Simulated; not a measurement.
# SrO2: what changed settings do

All trials start from this input:

```yaml
crystal:
  lattice:
    - [-1.7721201624, 1.7721201624, 3.3422561609]
    - [1.7721201624, -1.7721201624, 3.3422561609]
    - [1.7721201624, 1.7721201624, -3.3422561609]
  atoms:
    - { symbol: Sr, position: [0.0, 0.0, 0.0] }
    - { symbol: O, position: [0.38787762, 0.38787762, 0.0] }
    - { symbol: O, position: [0.61212238, 0.61212238, 0.0] }
basis:
  ecutwfc: 420
kpoints:
  mp_grid: { grid: [6, 6, 6] }
hamiltonian:
  xc: pbe
scf:
  occupations: { method: gaussian, width: 0.1 }
output:
  forces: true
  stress: true
  eigenvalues: true
```

Command:

```bash
dft run input.yaml --threads 1 --pin off --max-ram 1331MiB --backend cpu --events-out ev --progress --plain --runs-dir out
```

The run converges in 6 SCF iterations on 30 irreducible k-points: pressure 2.12 GPa, largest force 0.064 eV/Å, gap on the sampled k-points 3.02 eV.

These settings were drawn at random to show what each does; none of the numbers is a converged property of the crystal. Each trial's input is given as a difference from the reference's; energies are extrapolated to zero smearing where there is one, and pressure is positive in compression.

Trial 1:

```diff
 kpoints:
-  mp_grid: { grid: [6, 6, 6] }
+  mp_grid: { grid: [4, 5, 1] }
 scf:
+  mixing: { ndim: 2 }
+  initial_density: { chi_scale: 0, normalization: atom }
+  max_iter: 66
 output:
+  populations: true
```

The run converges in 10 SCF iterations on 11 irreducible k-points: energy 214 meV per atom below the reference, pressure -2.31 GPa, largest force 0.309 eV/Å, gap on the sampled k-points 3.50 eV. It warns that the mesh lowers the symmetry.

Trial 2 (volume scaled):

```diff
 crystal:
   lattice:
-    - [-1.7721201624, 1.7721201624, 3.3422561609]
-    - [1.7721201624, -1.7721201624, 3.3422561609]
-    - [1.7721201624, 1.7721201624, -3.3422561609]
+    - [-1.6949719591, 1.6949719591, 3.1967530155]
+    - [1.6949719591, -1.6949719591, 3.1967530155]
+    - [1.6949719591, 1.6949719591, -3.1967530155]
 kpoints:
-  mp_grid: { grid: [6, 6, 6] }
+  mp_grid: { grid: [7, 4, 1] }
 hamiltonian:
+  dispersion: d3bjatm
 scf:
+  convergence: { dr2_threshold: "1e-6 eV" }
+magnetization:
+  spin_polarized: true
+  initial_magnetization: 6.0
+  spin_locking: { lock_magnetization: hard }
```

The run converges in 9 SCF iterations on 15 irreducible k-points: pressure 92.74 GPa, largest force 14.269 eV/Å, no gap, cell moment 6.00 μB. It warns that the SCF threshold is loose for the forces; that the SCF threshold is loose for the stress; that the mesh lowers the symmetry.

Wall time of the runs with 3 atoms in the input: PBE single point (2 runs), 2.2 to 3.1 s each; PBE+D3(BJ)+ATM single point, 5.5 s. They ran on one thread (processor not recorded). The times give a sense of scale, and aren't a controlled comparison. The program was a development build.
